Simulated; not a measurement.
Ti₂Pd: enthalpy against pressure

Ti₂Pd, I4/mmm, a = 3.086 Å, c = 9.793 Å. The structure is a COD entry; whether it is the stable form wasn't checked. The program: PBEsol, PAW, 420 eV, Γ-centred 20×20×20 mesh on 3 atoms, Gaussian smearing 0.10 eV; no spin polarisation. Cell and atoms are relaxed at each pressure, and no other structure is tried, so the rows at high pressure may lie past a change of phase. y is the enthalpy over the state at zero pressure; there V0 = 15.549 Å³/atom. The pressures are the targets, met within 0.01 GPa.

```
P (GPa) y (eV/atom)
   -2.0      -0.1953
    0.0       0.0000
    2.0       0.1928
    5.0       0.4777
   10.0            ?
   20.0       1.8369
   40.0       3.5205
```

Problem. Fit y = c1 P + c2 P² + c3 P³ to the other rows, say what c1 and c2 mean, and predict the missing value.

Solution. Least squares on the rows shown. y = 0.096970 P − 0.00028867 P² + 1.6182×10⁻⁶ P³. Since dH/dP = V, c1 is V0: 0.096970 eV/GPa × 160.2 = 15.535 Å³ against 15.549; c2 = −V0/(2B0) gives B0 = 168 GPa, where a Birch–Murnaghan fit to the volumes of the same runs (not shown) gives 155 GPa: a cubic over this range folds the higher terms into c2. At P = 10.0 the fit asked for gives 0.9425 eV/atom. The run gave 0.9420 eV/atom, so the fit is 0.0005 eV/atom too high, a small miss on the scale of the series.

Time and hardware: 7 of the runs behind this (inputs of 3 atoms) needed 65 to 77 s of wall time each (median 71 s), on one thread (processor not recorded). For example: PBEsol cell relaxation, 72 s. Launch command: `dft run input.yaml --threads 1 --pin off --max-ram 1331MiB --backend cpu --events-out ev --progress --plain --runs-dir out`. The program was a development build.
